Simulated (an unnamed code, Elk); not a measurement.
# AlRu: Kohn–Sham core eigenvalues

```
CELL_PARAMETERS angstrom
2.99160 0.00000 0.00000
0.00000 2.99160 0.00000
0.00000 0.00000 2.99160
ATOMIC_POSITIONS crystal
Al 0.00000 0.00000 0.00000
Ru 0.50000 0.50000 0.50000
```

Atom numbers follow the list: Al1, Ru2.

The cell is COD entry 1527371, as deposited and not checked against the literature; nothing was relaxed.

Spin polarisation is left out, and whether a magnetic state lies lower isn't shown here.

Computed with DFT, PBE, all-electron APW+lo, Dirac cores, scalar-relativistic bands (Elk 11.2.3 with local patches).

The runs use a Γ-centred 10×10×10 k mesh, Fermi–Dirac smearing of 0.0816 eV, R·Kmax = 8 on the mean sphere radius, lmax = 10, no spin polarisation; Elk's stock basis has no local orbital for empty d or f shells, so empty levels can lie too high; the unnamed code's LAPW agrees with Elk's plain run of this crystal in finding no gap (where the two part, Elk's levels and gaps are left out).

Levels are Kohn–Sham eigenvalues in eV below the Fermi level. Cores are solved by the Dirac equation on point nuclei, without Breit or QED terms; the bands are scalar-relativistic. These are initial-state values: measured binding energies are usually larger (except deep s levels of the heaviest atoms), while splittings and shifts carry over better.

Al1 (sphere radius 2.06 bohr, 11.09 e inside): 1s 1504.89, 2s 102.19

(1) List the core levels of Ru2.

Shifts from these values (positive: deeper below the Fermi level) under changes of the run:

| change | Al1 1s (eV) | Al1 2s (eV) | Ru2 1s (eV) | Ru2 3d5/2 (eV) |
| --- | --- | --- | --- | --- |
| functional PBEsol | -3.42 | ? | -13.08 | +0.01 |
| functional LDA | ? | -0.86 | -29.25 | +0.14 |
| volume scaled by 0.95 | -0.17 | -0.11 | -0.05 | -0.03 |

(2) Fill in "Al1 1s (eV)" for the row "functional LDA".

(3) Fill in "Al1 2s (eV)" for the row "functional PBEsol".

Answers

(1) 1s 21922.1, 2s 3147.7, 2p1/2 2908.1, 2p3/2 2777.2, 3s 550.74, 3p1/2 457.81, 3p3/2 435.59, 3d3/2 271.18, 3d5/2 266.85.

(2) -7.03.

(3) -0.44.

Wall-clock times with 2 atoms in the input: unnamed code, 16 s, on one thread (processor not recorded). The unnamed code was a development build.
